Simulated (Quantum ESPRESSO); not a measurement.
LiO:

```
CELL_PARAMETERS angstrom
2.53812 0.00000 0.00000
0.00000 2.53812 0.00000
0.00000 0.00000 2.53812
ATOMIC_POSITIONS crystal
O 0.00000 0.00000 0.00000
Li 0.50000 0.50000 0.50000
```

The cell comes from a database or a generator and needn't be the stable form of this composition.

Base run:

- Program: Quantum ESPRESSO 7.5
- Functional: PBEsol
- Potentials or basis: PseudoDojo 0.4.1 SR PBEsol standard
- Cutoff: 1143 eV
- Density cutoff: 4572 eV
- k mesh: 10 × 10 × 10
- Occupations: fermi-dirac, width 0.05 eV
- Spin: no spin polarisation

Its results: band gap on the k mesh none (metal or under the smearing width); pressure -8.1 GPa.

Problem. The run is repeated on the same cell with these changes: functional from PBEsol to LDA; potentials or basis from PseudoDojo 0.4.1 SR PBEsol standard to PseudoDojo 0.4.1 SR LDA standard. What comes out?

Solution. Band gap on the k mesh none (metal or under the smearing width); pressure -12.9 GPa.

Caveats: an odd number of electrons without spin polarisation forces a metal; a magnetic or distorted state may lie lower.

Wall-clock times with 2 atoms in the input: LDA band structure, 15 s; PBEsol band structure, 15 s. They ran on one thread of Arm Neoverse V1. The times give a sense of scale, and aren't a controlled comparison. The hosts were shared, so the times are rough.
